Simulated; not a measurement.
# ZrTiN2 (P4/mmm): a series of runs

Runs on ZrTiN2. Level: PBEsol. Tasks: band structure, phonons, elastic constants, density of states.

All numbers are computed with an electronic-structure code; they aren't measurements. Logs are shortened: lines on timing, memory, paths and dates and some standing lists are left out, and cuts for length are marked.

## Step 1: The structure

The structure is tetragonal, space group P4/mmm (No. 123). The conventional cell has a = 3.159 Å, b = 3.159 Å, c = 4.460 Å, α = 90.00°, β = 90.00°, γ = 90.00°. Around Zr (site symmetry 4/mmm) lie 6 N at 2.23 Å. Around Ti (site symmetry 4/mmm) lie 6 N at 2.23 Å. N (site symmetry 4/mmm) is surrounded by 2 Ti at 2.23 Å and 4 Zr at 2.23 Å. N (site symmetry 4/mmm) has 2 Zr at 2.23 Å and 4 Ti at 2.23 Å as nearest neighbours.

The cell comes from a database or a generator and needn't be the stable form of this composition.

## Step 2: Band structure, PBEsol, spin-orbit coupling, no magnetisation

Contents of input.yaml:

```yaml
crystal:
  lattice:
    - [3.158743, 0.0, 0.0]
    - [0.0, 3.158743, 0.0]
    - [0.0, 0.0, 4.459663]
  atoms:
    - { symbol: Zr, position: [0.0, 0.0, 0.0] }
    - { symbol: Ti, position: [0.5, 0.5, 0.5] }
    - { symbol: "N", position: [0.5, 0.5, 0.0] }
    - { symbol: "N", position: [0.0, 0.0, 0.5] }
hamiltonian:
  xc: pbesol
  pseudopotentials: { kind: paw_fr }
magnetization:
  noncollinear: true
  spin_orbit: true
kpoints:
  mp_grid: { grid: [8, 8, 6] }
  band_path:
    path:
      - [[0.0, 0.0, 0.0], [0.0, 0.5, 0.0], [0.5, 0.5, 0.0], [0.0, 0.0, 0.0], [0.0, 0.0, 0.5], [0.0, 0.5, 0.5], [0.5, 0.5, 0.5], [0.0, 0.0, 0.5]]
      - [[0.0, 0.5, 0.0], [0.0, 0.5, 0.5]]
      - [[0.5, 0.5, 0.0], [0.5, 0.5, 0.5]]
    npoints: 14
scf:
  occupations: { method: fermi_dirac, width: 0.05 }
  n_extra_bands: 10
output:
  forces: true
  stress: true
  eigenvalues: true
  fatbands: false
```

Potentials or basis: built-in PAW.

Run with:

```console
$ dft run input.yaml --threads 2 --pin off --max-ram 5632MiB --backend cpu --events-out ev --progress --plain --runs-dir out
```

Log:

```text
Warning: RAYON_NUM_THREADS=2 ignored (pool sized by the plan → 2); use --threads N
scf.n_extra_bands = 10 over 34 filled bands (N_el = 34.0): the run solves 44 bands
Engine: dft, aarch64-unknown-linux-gnu
Pseudopotentials: kind: paw_fr
Pseudopotential: Zr, paw_fr, valence charge 12, recommended cutoff 420 eV (normal), Zr.paw#standard-fr
Pseudopotential: Ti, paw_fr, valence charge 12, recommended cutoff 420 eV (normal), Ti.paw#standard-fr
Pseudopotential: N, paw_fr, valence charge 5, recommended cutoff 420 eV (normal), N.paw#standard-fr
Functional definition: PBEsol
  exchange = pbesol_x
  correlation = pbesol_c
non-collinear run that drives no moment, with spin-orbit: no starting moment large enough to seed its density (crystal.atoms[].spin), no starting occupations that ask for one, no magnetisation constraint and no magnetic field, so the semilocal B_xc is pinned to zero
Crystal: 4 atoms, lattice volume = 44.497 Å³
Basis set: ecut = 420 eV, 855 PW (Γ), exchange–correlation on 48×48×60 points (8 copies of the dense FFT grid, shifted against one another)
Bands: 44, of which v1, the nominal top of the filled ones, is band 34 counted from 1 (33 counted from 0)
Symmetry: 16 space group operations + 16 with time reversal
Magnetic group: BNS 123.340 (UNI 1000), of the structure as read, at distance tolerance 3.5e-5 Å
k-points: 60 of 384
Projection manifold: j_resolved (fully-relativistic pseudo-atomic orbitals)
Non-local potential: Zr, projectors of the file, l = 0: 3, l = 1: 4, l = 2: 4, l = 3: 4
Non-local potential: Ti, projectors of the file, l = 0: 3, l = 1: 4, l = 2: 6, l = 3: 2
Non-local potential: N, projectors of the file, l = 0: 2, l = 1: 4, l = 2: 2
PAW form: soft (Blöchl's): semilocal exchange-correlation on the pseudo side does not see the compensation charge
PAW frozen core: Zr, regenerated for the run's functional, and the local potential with it (the file was generated under x = pbe(κ = 0.804, μ = 0.2195149727645171), c = pbe(β = 0.06672455060314922))
PAW frozen core: Ti, regenerated for the run's functional, and the local potential with it (the file was generated under x = pbe(κ = 0.804, μ = 0.2195149727645171), c = pbe(β = 0.06672455060314922))
PAW frozen core: N, regenerated for the run's functional, and the local potential with it (the file was generated under x = pbe(κ = 0.804, μ = 0.2195149727645171), c = pbe(β = 0.06672455060314922))
PAW one-centre angular grid: Zr, 590 points (default); XC on 64 Gauss nodes
PAW one-centre angular grid: Ti, 590 points (default); XC on 96 Gauss nodes
PAW one-centre angular grid: N, 110 points (default); XC on 64 Gauss nodes
Initial density: superposition of atomic densities (chi_scale 0.1, normalization cell, long waves kept (reshape's long-wave potential 0.00 eV rms))
Initial wavefunctions: pseudopotential atomic-orbital guess
Functional: x = pbesol(κ = 0.804, μ = 0.12345679012345678), c = pbesol(β = 0.046)
SCF iter   1: F=—  HF=-7368.141557 eV  |F-HF|=—  |Δ(HF+E_count)|=         —  Δρ=6.52e-2  dr2=2.98e0  dr2_m=0.00e0 (ungated)  ethr=3.10e-3  |M|=0.00e0 ∫|m|=0.00e0 μB  |m|>n=0.0e0 m-floor=0.0e0 τ_xc=0.0e0  β_m=0.30  ⟨swp⟩=4.5  Hψ=5702  notcnv=0  defer=8
preconditioner: auto → Kerker (q_TF=auto, 2.609 Å⁻¹)  [metal: Δε(μ)=0.021 eV  Ē_g=9.185 eV  σ=0.050 eV  W_gap=0.10  n_scr=14 (ndim 8)  ℏωp=23.6 eV  f_vac=0.000  D(μ)=2.02/eV (n_scr^D=20)]
spin=Noncollinear: Kerker preconditioning applied to the charge; magnetization (m_x, m_y, m_z) channels mix plain (no charge-response kernel on spin).
SCF iter   2: F=—  HF=-7367.760550 eV  |F-HF|=—  |Δ(HF+E_count)|=   3.81e-1  Δρ=3.24e-2  dr2=5.04e-1  dr2_m=0.00e0 (ungated)  ethr=3.10e-3  |M|=0.00e0 ∫|m|=0.00e0 μB  |m|>n=0.0e0 m-floor=0.0e0 τ_xc=0.0e0  β_m=0.39  ⟨swp⟩=2.8  Hψ=2273  notcnv=0  defer=130
SCF iter   3: F=—  HF=-7367.710259 eV  |F-HF|=—  |Δ(HF+E_count)|=   5.03e-2  Δρ=1.90e-2  dr2=8.43e-2  dr2_m=0.00e0 (ungated)  ethr=1.48e-3  |M|=0.00e0 ∫|m|=0.00e0 μB  |m|>n=0.0e0 m-floor=0.0e0 τ_xc=0.0e0  β_m=0.69  ⟨swp⟩=2.2  Hψ=1711  notcnv=0  defer=134
SCF iter   4: F=—  HF=-7367.703416 eV  |F-HF|=—  |Δ(HF+E_count)|=   6.84e-3  Δρ=3.48e-3  dr2=7.30e-3  dr2_m=0.00e0 (ungated)  ethr=2.48e-4  |M|=0.00e0 ∫|m|=0.00e0 μB  |m|>n=0.0e0 m-floor=0.0e0 τ_xc=0.0e0  β_m=0.68  ⟨swp⟩=3.2  Hψ=2637  notcnv=0  defer=120
SCF iter   5: F=—  HF=-7367.702251 eV  |F-HF|=—  |Δ(HF+E_count)|=   1.16e-3  Δρ=1.05e-3  dr2=3.17e-4  dr2_m=0.00e0 (ungated)  ethr=2.15e-5  |M|=0.00e0 ∫|m|=0.00e0 μB  |m|>n=0.0e0 m-floor=0.0e0 τ_xc=0.0e0  β_m=0.84  ⟨swp⟩=2.0  Hψ=1910  notcnv=0  defer=116
SCF iter   6: F=—  HF=-7367.702272 eV  |F-HF|=—  |Δ(HF+E_count)|=   2.11e-5  Δρ=3.91e-4  dr2=8.51e-5  dr2_m=0.00e0 (ungated)  ethr=9.32e-7  |M|=0.00e0 ∫|m|=0.00e0 μB  |m|>n=0.0e0 m-floor=0.0e0 τ_xc=0.0e0  β_m=0.92  ⟨swp⟩=2.2  Hψ=1973  notcnv=0  defer=116
SCF iter   7: F=—  HF=-7367.702259 eV  |F-HF|=—  |Δ(HF+E_count)|=   1.35e-5  Δρ=1.50e-4  dr2=1.26e-5  dr2_m=0.00e0 (ungated)  ethr=2.50e-7  |M|=0.00e0 ∫|m|=0.00e0 μB  |m|>n=0.0e0 m-floor=0.0e0 τ_xc=0.0e0  β_m=0.93  ⟨swp⟩=2.3  Hψ=2146  notcnv=0  defer=118
SCF iter   8: F=—  HF=-7367.702257 eV  |F-HF|=—  |Δ(HF+E_count)|=   1.77e-6  Δρ=2.72e-5  dr2=4.19e-7  dr2_m=0.00e0 (ungated)  ethr=3.72e-8  |M|=0.00e0 ∫|m|=0.00e0 μB  |m|>n=0.0e0 m-floor=0.0e0 τ_xc=0.0e0  β_m=0.96  ⟨swp⟩=1.9  Hψ=1399  notcnv=0  defer=118
SCF iter   9: F=-7367.702257 eV  HF=-7367.702257 eV  |F-HF|=3.12e-8  |Δ(HF+E_count)|=   8.82e-8  Δρ=7.01e-6  dr2=4.03e-8  dr2_m=0.00e0 (ungated)  ethr=2.94e-10  |M|=0.00e0 ∫|m|=0.00e0 μB  |m|>n=0.0e0 m-floor=0.0e0 τ_xc=0.0e0  ⟨swp⟩=8.6  Hψ=5076  notcnv=0
SCF 1 converged in 9 iterations: F = -7367.702257 eV  dr2 = 4.03e-8
NSCF: frozen V_eff on 129 k-points
SCF converged after 9 iterations
Magnetization: |M| = 0.0000 μB,  M = (+0.0000, +0.0000, +0.0000) μB
Absolute magnetization: 0.0000 μB (∫|m|)
  site 0: m = (+0.0000, +0.0000, +0.0000) μB, |m| = 0.0000 μB  (R = 0.92 Å)
  site 1: m = (+0.0000, +0.0000, +0.0000) μB, |m| = 0.0000 μB  (R = 0.92 Å)
  site 2: m = (+0.0000, +0.0000, +0.0000) μB, |m| = 0.0000 μB  (R = 0.92 Å)
  site 3: m = (+0.0000, +0.0000, +0.0000) μB, |m| = 0.0000 μB  (R = 0.92 Å)
Free energy (F): -7367.702257 eV
Harris-Foulkes:  -7367.702257 eV  (|F-HF|=3.12e-8)
Internal energy: -7367.680906 eV  (E = F + TS)
E sigma→0 (E₀):  -7367.691581 eV
Entropy (-TS):   -0.021351 eV (-5.338 meV/atom)
Fermi energy:    16.637076 eV
--- Per-component energies (eV) ---
  E_band       = -137.201633
  E_kinetic    = 869.421479
  E_local      = -1468.386087  (includes V_loc(G=0)·N_el)
  E_nonlocal   = 177.779135
  E_hartree    = 520.106427
  E_xc         = -379.796626
  E_vxc        = -468.708207  (∫ρ·V_xc dr)
  E_paw        = -4166.342415  (= ΣΔE_a)
  E_vpaw       = -287.518965  (= ΣTr[D̂ρ^β])
  E_aug_tail   = 0.000336  (compensation charges beyond the density's cutoff)
  E_ewald      = -2920.825735
  E_core_change = 0.362579  (= ΣΔE_core)
  E_smearing   = -0.021351  (= −TS)
  E_closure    = -0.000000  (closes the sum)
  Σ components = -7367.702257   (vs F -7367.702257, Δ=0.00e0)
--- Forces (eV/Å), atoms counted from 1 ---
  atom   1  Zr     0.00000000     0.00000000     0.00000000
  atom   2  Ti     0.00000000     0.00000000     0.00000000
  atom   3  N      0.00000000    -0.00000000     0.00000000
  atom   4  N     -0.00000000    -0.00000000     0.00000000
  max |Σ_I F_I| component: 1.18e-29 eV/Å
--- Stress (GPa, compression-positive) ---
      -10.151277       0.000000       0.000000
        0.000000     -10.151277       0.000000
        0.000000       0.000000      -9.555287
  P = ⅓ Tr σ = -9.9526 GPa (-99.526 kbar)
--- Band table (eV; the first three rows and the last of 60) ---
  k-point 0: bands = ["-41.0091", "-41.0091", "-32.4617", "-32.4617", "-17.7786", "-17.7786", "-17.1486", "-17.1486", "-17.0827", "-17.0827", "-11.6910", "-11.6910", "-10.0375", "-10.0375", "-9.8052", "-9.8052", "0.3106", "0.3106", "1.2014", "1.2014", "11.6339", "11.6339", "13.5017", "13.5017", "13.5401", "13.5401", "13.6252", "13.6252", "14.3488", "14.3488", "14.3912", "14.3912", "14.4424", "14.4424", "16.1480", "16.1480", "16.1633", "16.1633", "16.2093", "16.2093", "17.3233", "17.3233", "17.4738", "17.4738"]
  k-point 1: bands = ["-41.0090", "-41.0090", "-32.4618", "-32.4618", "-17.7782", "-17.7782", "-17.1483", "-17.1483", "-17.0823", "-17.0823", "-11.7017", "-11.7017", "-10.0575", "-10.0575", "-9.8057", "-9.8057", "0.4769", "0.4769", "1.2899", "1.2899", "11.3179", "11.3179", "13.2918", "13.2918", "13.4918", "13.4918", "13.5674", "13.5674", "13.6348", "13.6348", "14.0498", "14.0498", "14.0897", "14.0897", "15.9570", "15.9570", "16.6544", "16.6544", "16.6803", "16.6803", "17.3602", "17.3602", "18.2082", "18.2082"]
  k-point 2: bands = ["-41.0088", "-41.0088", "-32.4620", "-32.4620", "-17.7775", "-17.7775", "-17.1478", "-17.1478", "-17.0815", "-17.0815", "-11.7234", "-11.7234", "-10.0958", "-10.0958", "-9.8064", "-9.8064", "0.8219", "0.8219", "1.4885", "1.4885", "10.7854", "10.7854", "11.7025", "11.7025", "13.3922", "13.3922", "13.4468", "13.4468", "13.6453", "13.6453", "13.7079", "13.7079", "14.0116", "14.0116", "15.3789", "15.3789", "17.4374", "17.4374", "17.5270", "17.5270", "17.5532", "17.5532", "18.8666", "18.8666"]
  k-point 59: bands = ["-40.9752", "-40.9752", "-32.3288", "-32.3288", "-17.8679", "-17.8679", "-17.2460", "-17.2460", "-17.1792", "-17.1792", "-12.0273", "-12.0273", "-10.4469", "-10.4469", "-10.2190", "-10.2190", "1.2354", "1.2354", "2.2502", "2.2502", "11.1038", "11.1038", "11.1270", "11.1270", "11.4049", "11.4049", "11.4316", "11.4316", "12.2814", "12.2814", "12.4644", "12.4644", "17.1772", "17.1772", "17.1859", "17.1859", "18.2882", "18.2882", "18.3307", "18.3307", "18.5612", "18.5612", "18.9469", "18.9469"]
```

Wall time 37 s (2 threads of Arm Neoverse V1, shared host); peak memory 0.62 GiB.

What came out:

```yaml
Free_energy: -7367.7023 eV
Pressure: -10.0 GPa
Band_gap_on_the_k_mesh: none (metal or under the smearing width)
```

Levels at the corners of the path, in eV from the Fermi level:
```csv
point,band 32,band 33,band 34,band 35,band 36,band 37,band 38,band 39,band 40,band 41
Γ,-2.25,-2.19,-2.19,-0.49,-0.49,-0.47,-0.47,-0.43,-0.43,0.69
X,-4.03,0.63,0.63,1.13,1.13,1.36,1.36,2.17,2.17,2.35
M,-3.01,-2.89,-2.89,-2.56,-2.56,1.51,1.51,1.92,1.92,2.07
Γ,-2.25,-2.19,-2.19,-0.49,-0.49,-0.47,-0.47,-0.43,-0.43,0.69
Z,-3.06,-2.22,-2.22,-1.76,-1.76,0.84,0.84,1.34,1.34,1.36
R,-5.02,1.36,1.36,1.47,1.47,1.66,1.66,3.42,3.42,3.58
A,-4.17,0.54,0.54,0.55,0.55,1.65,1.65,1.69,1.69,1.92
Z,-3.06,-2.22,-2.22,-1.76,-1.76,0.84,0.84,1.34,1.34,1.36
X,-4.03,0.63,0.63,1.13,1.13,1.36,1.36,2.17,2.17,2.35
R,-5.02,1.36,1.36,1.47,1.47,1.66,1.66,3.42,3.42,3.58
M,-3.01,-2.89,-2.89,-2.56,-2.56,1.51,1.51,1.92,1.92,2.07
A,-4.17,0.54,0.54,0.55,0.55,1.65,1.65,1.69,1.69,1.92
```

Caveat: the pressure holds a Pulay correction of +0.4 GPa for the finite cutoff; the PAW data sets come from PBE, with cores solved anew for the run's functional, which leaves a small shift of forces and pressure.

(Continued in part 2 of 3.)
